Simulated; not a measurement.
The system is MnRh.

```
CELL_PARAMETERS angstrom
3.04400 0.00000 0.00000
0.00000 3.04400 0.00000
0.00000 0.00000 3.04400
ATOMIC_POSITIONS crystal
Rh 0.50000 0.50000 0.50000
Mn 0.00000 0.00000 0.00000
```

Base run:

```yaml
Program: an electronic-structure code
Functional: PBE
Potentials_or_basis: built-in PAW
Cutoff: "420 eV (not typed: the program's choice for these potentials)"
k_mesh: 7 × 7 × 7
Occupations: fermi-dirac, width 0.05 eV
Spin: collinear spin, ferromagnetic start
Starting_moments: "[0.7565217391, 5.0434782609] μB"
Fixed_moment: 5.8 μB
```

Its results: pressure 16.1 GPa; site moments Rh +1.29; Mn +4.05 μB.

The run is repeated on the same cell with these changes: fixed moment from 5.8 μB to 4.6 μB; moments at the start from [0.76, 5.04] to [0.6, 4.0]. What comes out?

Pressure 2.0 GPa; site moments Rh +0.74; Mn +3.65 μB.

Caveats: the total moment is fixed, so each spin has its own Fermi level; the thresholds are loose for stress.

Time and hardware: of two timed runs behind this (PBE single point; inputs of 2 atoms), the shorter needed 1.4 s of wall time and the longer 2.1 s, on 2 threads of Arm Neoverse V1. The hosts were shared with other jobs. The program was a development build.
